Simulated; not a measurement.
A relaxation computed with an electronic-structure code, from input to last step.

```yaml
crystal:
  lattice:
    - [3.137312529, -0.0024541252, -0.0676574599]
    - [1.5663552954, 2.7088053209, -0.236904349]
    - [0.1221505404, 0.4218482133, 5.6179972288]
  atoms:
    - { symbol: V, position: [0.5, 0.0, 0.5] }
    - { symbol: S, position: [0.8333196722, 0.3332572111, 0.7605502066] }
    - { symbol: S, position: [0.1666803278, 0.6667427889, 0.2394497934] }
basis:
  ecutwfc: 420
kpoints:
  mp_grid: { grid: [14, 14, 6] }
hamiltonian:
  xc: pbe
  dispersion: d3bj
scf:
  occupations: { method: gaussian, width: 0.1 }
output:
  forces: true
  stress: true
  eigenvalues: true
  write_density: true
  write_potential: true
  elf: true
  volumetric_format: npy
relax:
  adjacent_minimum: "off"
  f_tol: 0.02
  max_steps: 70
  cell: { stress_tol: 0.1 }
```

```bash
dft run input.yaml --threads 2 --pin off --max-ram 5120MiB --backend cpu --events-out ev --progress --plain --runs-dir out
```

The calculation used DFT PBE+D3(BJ), scalar-relativistic, plane waves, PAW.

Of 3 frames 3 are shown, positions in Å and forces in eV/Å; the SCF threshold varies from step to step. Steps run on the plane waves of an earlier cell, with a Pulay correction in the pressure. The basis is chosen afresh for the last frame, the zero of the energies, and can be on the way; energy and pressure step there, also at an unchanged geometry.

```xyz
3
Lattice="3.1373 -0.0025 -0.0677 1.5664 2.7088 -0.2369 0.1222 0.4218 5.6180" Properties=species:S:1:pos:R:3:forces:R:3 pbc="T T T" step=1 free_energy_over_end_meV_per_atom=0.06 pressure_GPa=-0.05
V     1.6297    0.2097    2.7752    0.0000    0.0000    0.0000
S     3.2293    1.2215    4.1374    0.0000    0.0000    0.0010
S     1.5965    1.9067    1.1760    0.0000    0.0000   -0.0010
3
Lattice="3.1387 -0.0024 -0.0678 1.5671 2.7100 -0.2372 0.1214 0.4199 5.5945" Properties=species:S:1:pos:R:3:forces:R:3 pbc="T T T" step=2 free_energy_over_end_meV_per_atom=-0.01 pressure_GPa=-0.02
V     1.6301    0.2087    2.7634    0.0000    0.0000    0.0000
S     3.2303    1.2209    4.1245    0.0000    0.0000   -0.0050
S     1.5969    1.9065    1.1650    0.0000    0.0000    0.0050
3
Lattice="3.1387 -0.0024 -0.0678 1.5671 2.7100 -0.2372 0.1214 0.4199 5.5945" Properties=species:S:1:pos:R:3:forces:R:3 pbc="T T T" step=3 free_energy_over_end_meV_per_atom=0.00 pressure_GPa=-0.02
V     1.6301    0.2087    2.7634    0.0000    0.0000    0.0000
S     3.2303    1.2209    4.1245    0.0000    0.0000   -0.0050
S     1.5969    1.9065    1.1650    0.0000    0.0000    0.0050
```

It took 37 s on 2 threads of Arm Neoverse V2 (shared host), peak memory 0.7 GiB.

Spin polarisation was left out, and a magnetic state may lie lower.